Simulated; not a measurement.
# TiOs: the effect of functional

Crystal: TiOs.

```
Os Ti
1.0
     3.08000    0.00000    0.00000
     0.00000    3.08000    0.00000
     0.00000    0.00000    3.08000
Os Ti
1 1
Direct
  0.00000 0.00000 0.00000
  0.50000 0.50000 0.50000
```

Alike in all runs:

| Quantity | Value |
| --- | --- |
| Program | unnamed code |
| Task | projected density of states |
| Potentials or basis | built-in PAW |
| k mesh | 5 × 5 × 5 |
| Occupations | fermi-dirac, width 0.05 eV |
| Spin | no spin polarisation |

```tsv
functional	cutoff	pressure (GPa)
LDA	420 eV (not typed: the program's choice for these potentials)	-9.8
PBEsol	420 eV (not typed: the program's choice for these potentials)	-4.2
r2SCAN	500 eV (not typed: the program's choice for these potentials)	0.6
HSE06	420 eV (not typed: the program's choice for these potentials)	-1.6
PBE0	420 eV (not typed: the program's choice for these potentials)	-1.4
r2SCAN0	500 eV (not typed: the program's choice for these potentials)	?
```

**Question.** What does the run with functional r2SCAN0 give?

**Answer.** Pressure -3.1 GPa.

Caveats: some runs use coarse meshes; the PAW data sets come from PBE, with cores solved anew for the run's functional, which leaves a small shift of forces and pressure; the density of states is complete only up to the lowest level of the last band computed; odd divisions of the mesh miss points on the zone boundary, where band edges often lie, so the gap on the mesh can be too wide (some runs); spin-orbit coupling is left out, which moves the levels of the heavy elements (some runs); the thresholds are loose for stress (some runs).

Cost: 6 timed runs behind this (inputs of 2 atoms) needed 0.82 to 16 s of wall time each (median 6.7 s), on 2 threads of Arm Neoverse V2. Launch command: `dft run input.yaml --threads 2 --pin off --max-ram 5632MiB --backend cpu --events-out ev --progress --plain --runs-dir out`. The hosts were shared, so the times are rough. The program was a development build.
